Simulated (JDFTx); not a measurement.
## WSeS: single point with PBEsol

WSeS, a slab with vacuum:

```
W Se S
1.0
     3.24783    0.00000    0.00000
    -1.62392    2.81270    0.00000
     0.00000    0.00000   22.77338
W Se S
2 2 2
Cartesian
  0.0000 1.8751 10.2781
  0.0000 0.0000 3.4285
  0.0000 0.0000 8.5902
  0.0000 0.0000 11.9647
  0.0000 1.8751 4.9669
  0.0000 1.8751 1.8912
```

```yaml
Program: JDFTx 1.7.0 (patched build)
Task: single point
Functional: PBEsol
Potentials_or_basis: PseudoDojo-SR-PBEsol-0.4.1-standard with smoothed tails
Cutoff: 1170 eV
Density_cutoff: 9361 eV
k_mesh: 9 × 9 × 2
Occupations: fermi-dirac, width 0.05 eV
Spin: no spin polarisation
Local_potential_set_to_-Z/r_beyond: 6 bohr
Bands: 46
Density_cutoff_over_wavefunction_cutoff: 8
Max_SCF_steps: 100
SCF_threshold_on_the_energy: 1e-09 Ha
Solver_of_the_electrons: scf
Further_solve_for_the_empty_bands: yes
```

The largest force is 0.123 eV/Å. The band gap on the k mesh is 0.82 eV, direct.

Forces on the atoms (eV/Å):
```
W    0.000  0.000 -0.013
W    0.000  0.000  0.011
Se   0.000  0.000  0.058
Se   0.000  0.000 -0.077
S    0.000  0.000 -0.102
S    0.000  0.000  0.123
```

Stress tensor (GPa, compression positive):
```
-2.03  0.00  0.00
 0.00 -2.03  0.00
 0.00  0.00 -0.62
```

Levels at points of the mesh, in eV from the valence-band top:
```tsv
k point	band 33	band 34	band 35	band 36	band 37	band 38	band 39	band 40
(0.00, 0.00, 0.00)	-1.09	-1.09	-0.64	-0.22	2.07	2.07	2.33	2.33
(0.00, 0.00, 0.50)	-1.09	-1.09	-0.64	-0.22	2.07	2.07	2.33	2.33
```

It took 19 min on 1 thread of Intel(R) Xeon(R) 6975P-C (Granite Rapids) (shared host), peak memory 1.4 GiB.

Caveat: spin-orbit coupling is left out, which moves the levels of the heavy elements. As with any semilocal functional, this PBEsol gap is likely too small.
